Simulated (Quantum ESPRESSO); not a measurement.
The system is PdPt, a slab with vacuum.

```
CELL_PARAMETERS angstrom
2.76680 0.00000 0.00000
-1.38340 2.39612 0.00000
0.00000 0.00000 26.40092
ATOMIC_POSITIONS crystal
Pt 0.33333 0.66667 0.28408
Pd 0.66667 0.33333 0.37045
Pt 0.00000 0.00000 0.45682
Pd 0.33333 0.66667 0.54318
Pt 0.66667 0.33333 0.62955
Pd 0.00000 0.00000 0.71592
```

A sound run:

- Program: Quantum ESPRESSO 7.5
- Task: work function
- Functional: PBE
- Potentials or basis: unnamed-code NC SR PBE
- Cutoff: 1143 eV
- Density cutoff: 4572 eV
- k mesh: 11 × 11 × 1
- Occupations: fermi-dirac, width 0.05 eV
- Spin: no spin polarisation

It gives largest force 0.250 eV/Å; band gap on the k mesh none (metal or under the smearing width).

Q: What do these careless settings give instead: cutoff 571 eV in place of 1143 eV; density cutoff 2286 eV in place of 4572 eV?

A: Largest force 0.223 eV/Å; band gap on the k mesh none (metal or under the smearing width). The run converged, but these numbers show the error of the settings and aren't properties of the slab.

Cost: of two timed runs behind this, the shorter needed 7.5 min of wall time and the longer 16 min, on 2 MPI ranks of Arm Neoverse V2. The hosts were shared with other jobs, which can slow a run.
